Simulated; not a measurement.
GaP: equation of state with r2SCAN

The system is GaP.

```
Ga P
1.0
     3.84172    0.00000    0.00000
    -1.92086    3.32703    0.00000
     0.00000    0.00000    6.33293
Ga P
2 2
Direct
  0.33333 0.66667 0.00005
  0.66667 0.33333 0.50005
  0.33333 0.66667 0.37395
  0.66667 0.33333 0.87395
```

Measurements of this composition are mostly on another form, of space group No. 216.

```
Program             : unnamed code
Task                : equation of state
Functional          : r2SCAN
Potentials or basis : all-electron LAPW, scalar-relativistic
Basis error allowed : 0.002 eV/atom
k mesh              : 8 × 8 × 4
Occupations         : fermi-dirac, width 0.05 eV
Spin                : no spin polarisation
```

| Item | Value |
| --- | --- |
| Equilibrium volume | 20.26 Å³/atom |
| Bulk modulus at fixed shape and positions | 87 GPa |
| Pressure derivative of the bulk modulus | 4.4 |

Energy against volume, from the lowest point:
```
volume (Å³/atom)  energy (meV/atom)
          19.022              23.02
          19.427              10.03
          19.831               2.54
          20.236               0.00
          20.641               1.91
          21.046               7.80
          21.450              17.25
```

All runs of the series together: 4.1 min on 2 threads of Intel(R) Xeon(R) Processor @ 2.50GHz (Skylake/Cascade Lake), on a shared host.

Caveat: the cell was scaled at fixed shape and fractional positions, which overstates the stiffness of a crystal with free parameters, most of all of layers and chains.
